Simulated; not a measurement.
**Formation energy of RuB2**

Computed with an electronic-structure code (plane waves, PAW, 500 eV cutoff): r²SCAN, scalar-relativistic, no spin polarisation, 10×6×8 k-mesh, Gaussian smearing of 0.05 eV. The datasets are the program's generated set soft_2.

The chain of runs began from a cell as deposited in COD, expanded in volume.

The structure is orthorhombic, space group Pmmn (No. 59). The conventional cell has a = 2.868 Å, b = 4.644 Å, c = 4.038 Å, α = 90.00°, β = 90.00°, γ = 90.00°. B (site symmetry m) has 3 B at 1.82 to 1.88 Å as nearest neighbours. Ru (site symmetry mm2) is surrounded by 8 B at 2.16 to 2.27 Å. (Neighbours are counted to 15 % beyond the shortest distance.)

The elements were computed in their standard states with the same datasets, cutoff and functional. Absolute energies hang on the potentials; compare differences alone.

Energy of the relaxed cell (6 atoms, smearing extrapolated to zero): -12409.497 eV. Elements, in eV/atom: B -156.554, Ru -5890.705.

What is the formation energy?

[-12409.497 − (4 × -156.554 + 2 × -5890.705)] / 6 = -0.31 eV/atom, or -30 kJ per mole of atoms.

The value is for 0 K, without zero-point energy. A negative value shows stability against the elements alone, not against other compounds or structures.

The r2SCAN single point behind this (6 atoms in its input) took 32 s on 4 threads of Arm Neoverse V2, with a peak memory of 0.77 GiB. Command: `dft run input.yaml --threads 4 --pin off --max-ram 7168MiB --backend cpu --events-out ev --progress --plain --runs-dir out`. The host was shared, so the time is rough. The program was a development build.
